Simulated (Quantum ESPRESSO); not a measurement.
**TiRh under changes of volume**

One of the cells (14.955 Å³/atom); the others are scaled copies at fixed shape and fractional positions:

```xyz
2
Lattice="2.9880 0.0000 0.0000 0.0000 2.9880 0.0000 0.0000 0.0000 3.3500" Properties=species:S:1:pos:R:3 pbc="T T T"
Rh    0.0000    0.0000    0.0000
Ti    1.4940    1.4940    1.6750
```

| Property | Result |
| --- | --- |
| Program | Quantum ESPRESSO 7.5 |
| Functional | LDA |
| Potentials or basis | GBRV 1.5 LDA |
| Cutoff | 612 eV |
| Density cutoff | 4898 eV |
| k mesh | 9 × 9 × 8 |
| Occupations | fermi-dirac, width 0.05 eV |
| Spin | no spin polarisation |

```csv
volume (Å³/atom),energy over the lowest point (meV/atom),pressure (GPa)
14.057,0.00,0.5
14.356,3.41,-4.1
14.656,14.87,-8.2
14.955,33.50,-11.8
15.254,58.58,-15.0
15.553,89.34,-17.9
15.852,?,?
```

What does the run at 15.852 Å³/atom give?

Energy over the lowest point 125.19 meV/atom; pressure -20.4 GPa.

Worked out: A Birch-Murnaghan fit of order 3 (a polynomial in V^(-2/3)) to the other rows has its minimum at 14.09 Å³/atom with B0 = V·E''(V) = 224 GPa and B' = 4.3 at fixed shape and positions, which overstates the stiffness. It gives 125.25 meV/atom at 15.852 Å³/atom, against the run's 125.19, and -dE/dV = -20.5 GPa, against -20.4.

Energies are extrapolated to zero smearing.

Time and hardware: 7 timed runs behind this (LDA single point; inputs of 2 atoms) needed 17 to 22 s of wall time each (median 18 s), on 2 MPI ranks of Arm Neoverse V2. Launch command: `OMP_NUM_THREADS=1 mpirun -n 2 pw.x -nk 2 -in pw.in > pw.out`. The hosts were shared with other jobs, which can slow a run.
